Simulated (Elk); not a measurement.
## Compton profiles of K (Im-3m)

```yaml
crystal:
  lattice:
    - [-2.61250, 2.61250, 2.61250]
    - [2.61250, -2.61250, 2.61250]
    - [2.61250, 2.61250, -2.61250]
  atoms:
    - { symbol: K, position: [0.00000, 0.00000, 0.00000] }
```

Computed, not measured; unless marked otherwise by LDA, all-electron APW+lo in Elk 11.2.3 with local patches, scalar-relativistic. k mesh 8×8×8, Fermi-Dirac smearing of 0.027 eV, RKmax 7.5. Cell and positions are as listed in the database, not relaxed.

The momentum density of the 9 electrons in bands (cores left out) is summed up to 8 bohr⁻¹ and integrated over planes: J(p) = ∬ ρ(p) d²p⊥, in electrons a cell per bohr⁻¹, impulse approximation, no correlation correction.

**Question.** What are the directional profiles (Cartesian directions)?

**Answer.** 

```json
{"p (bohr⁻¹)": "0.00", "J[100]": "4.976", "J[110]": "5.059", "J[111]": "5.047"}
{"p (bohr⁻¹)": "0.25", "J[100]": "4.324", "J[110]": "4.260", "J[111]": "4.239"}
{"p (bohr⁻¹)": "0.50", "J[100]": "3.010", "J[110]": "3.013", "J[111]": "3.000"}
{"p (bohr⁻¹)": "0.75", "J[100]": "2.441", "J[110]": "2.426", "J[111]": "2.448"}
{"p (bohr⁻¹)": "1.00", "J[100]": "1.746", "J[110]": "1.764", "J[111]": "1.764"}
{"p (bohr⁻¹)": "1.25", "J[100]": "1.185", "J[110]": "1.183", "J[111]": "1.175"}
{"p (bohr⁻¹)": "1.50", "J[100]": "0.758", "J[110]": "0.757", "J[111]": "0.762"}
{"p (bohr⁻¹)": "1.75", "J[100]": "0.464", "J[110]": "0.465", "J[111]": "0.467"}
{"p (bohr⁻¹)": "2.00", "J[100]": "0.287", "J[110]": "0.289", "J[111]": "0.288"}
{"p (bohr⁻¹)": "2.25", "J[100]": "0.183", "J[110]": "0.182", "J[111]": "0.183"}
{"p (bohr⁻¹)": "2.50", "J[100]": "0.122", "J[110]": "0.123", "J[111]": "0.122"}
{"p (bohr⁻¹)": "2.75", "J[100]": "0.089", "J[110]": "0.089", "J[111]": "0.090"}
{"p (bohr⁻¹)": "3.00", "J[100]": "0.070", "J[110]": "0.070", "J[111]": "0.071"}
{"p (bohr⁻¹)": "3.25", "J[100]": "0.059", "J[110]": "0.059", "J[111]": "0.059"}
{"p (bohr⁻¹)": "3.50", "J[100]": "0.052", "J[110]": "0.052", "J[111]": "0.051"}
{"p (bohr⁻¹)": "3.75", "J[100]": "0.046", "J[110]": "0.046", "J[111]": "0.046"}
{"p (bohr⁻¹)": "4.00", "J[100]": "0.041", "J[110]": "0.041", "J[111]": "0.041"}
```

**Question.** How many electrons have |p| along the first direction under 4 bohr⁻¹?

**Answer.** Twice the area under J[100] is 8.67 (the cutoff trims the planes, and the coarse grid in p adds an error of a per cent or so) of 9; the rest lies at higher momentum, in the tails that orthogonality to the cores and any tightly bound shells give, or beyond the cutoff.

Known limits: the listed cell is idealised, measured hot or off later refinements; this read-out of Elk was held against a second program or published values on a few crystals only; anisotropy of a metal carries mesh noise.

Cost: the Elk run behind this needed 74 s of wall time on one thread of Arm Neoverse V2. Command: `OMP_NUM_THREADS=1 elk`. The host was shared with other jobs.
